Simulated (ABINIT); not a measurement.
Crystal: TlIO3.

```
CELL_PARAMETERS angstrom
3.15079 1.81911 2.65543
-3.15079 1.81911 2.65543
0.00000 -3.63822 2.65543
ATOMIC_POSITIONS crystal
Tl 0.00875 0.00875 0.00875
I 0.50187 0.50187 0.50187
O 0.46190 0.46190 0.90329
O 0.46190 0.90329 0.46190
O 0.90329 0.46190 0.46190
```

The cell comes from a database or a generator and needn't be the stable form of this composition.

| Property | Result |
| --- | --- |
| Program | ABINIT 10.8.3 (patched build) |
| Task | single point |
| Functional | PBE |
| Potentials or basis | JTH PAW PBE v2.0 |
| Cutoff | 626 eV |
| k mesh | 6 × 6 × 6 |
| Occupations | fermi-dirac, width 0.05 eV |
| Spin | no spin polarisation |

On this cell: pressure 9.9 GPa; largest force 3.142 eV/Å; band gap on the k mesh 2.71 eV, direct.

The same run follows on a disturbed copy (atoms moved at random, drawn with an rms of 0.05 Å):

```
Tl I O
1.0
     3.15079    1.81911    2.65543
    -3.15079    1.81911    2.65543
     0.00000   -3.63822    2.65543
Tl I O
1 1 3
Direct
  0.99613 0.99791 0.00869
  0.50518 0.49464 0.50591
  0.45700 0.46280 0.90242
  0.46943 0.91102 0.45807
  0.89546 0.45433 0.44176
```

What does the disturbed cell give?

The energy moves by +17.8 meV/atom; pressure 10.2 GPa; largest force 4.537 eV/Å; band gap on the k mesh 2.38 eV, direct.

Forces on the atoms (eV/Å):
```
Tl   0.073 -0.034  0.050
I   -2.678  0.822 -3.569
O    0.068 -2.837  1.516
O   -0.580  0.299  0.200
O    3.117  1.749  1.803
```

Stress tensor (GPa, compression positive):
```
10.66  3.77  3.48
 3.77 12.90 -1.51
 3.48 -1.51  6.93
```

Caveats: spin-orbit coupling is left out, which as a rule narrows the gap of such compounds by several tenths of an eV; the atomic spheres overlap; forces of over 1 eV/Å show positions far from the minimum, so gaps and moduli don't describe the material at rest (some runs).

A k mesh can miss the band edges.

Of two timed runs behind this (PBE single point; inputs of 5 atoms), the shorter needed 2.9 min of wall time and the longer 9.6 min, on one thread of Intel Xeon at 2.7 GHz. Launch command: `abinit run.abi > log 2>&1`. The hosts were shared with other jobs, which can slow a run.
